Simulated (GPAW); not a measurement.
The system is InAs.

```
In As
1.0
     0.00000    3.01800    3.01800
     3.01800    0.00000    3.01800
     3.01800    3.01800    0.00000
In As
1 1
Direct
  0.00000 0.00000 0.00000
  0.75000 0.75000 0.75000
```

- Program: GPAW 26.7.0
- Task: relaxation of cell and atoms
- Functional: RPBE
- Dispersion: D4
- Potentials or basis: the program's PAW data sets (release 1.2.1) made for this functional
- Cutoff: 600 eV
- Basis: pw
- k mesh: 8 × 8 × 8
- Occupations: fermi-dirac, width 0.05 eV
- Spin: no spin polarisation

At the start: pressure 1.7 GPa; volume 27.49 Å³/atom.

Task: How do energy, volume and symmetry change on relaxing?

Result: Over 3 steps the energy falls by 4.3 meV/atom and the volume is 28.28 Å³/atom (+2.9 %); space group F-43m (No. 216, to 0.05 Å).

Step by step:
```
step  energy change (eV)  largest force (eV/Å)  pressure (GPa)  volume (Å³)
   1              0.0000                0.0000            1.69        54.98
   2             -0.0033                0.0000            1.31        55.32
   3             -0.0086                0.0000            0.04        56.56
```

Final structure:
```yaml
crystal:
  lattice:
    - [0.00000, 3.04667, 3.04667]
    - [3.04667, 0.00000, 3.04667]
    - [3.04667, 3.04667, 0.00000]
  atoms:
    - { symbol: In, position: [0.00000, 0.00000, 0.00000] }
    - { symbol: As, position: [0.75000, 0.75000, 0.75000] }
```

Caveat: the real-space grid changes only in steps as the cell moves; pairwise dispersion overbinds metals, which lowers pressure and volume.

Timing: the RPBE+D4 cell relaxation behind this (2 atoms in its input) needed 87 s of wall time on one thread of Arm Neoverse V1. The host was shared, so the time is rough.
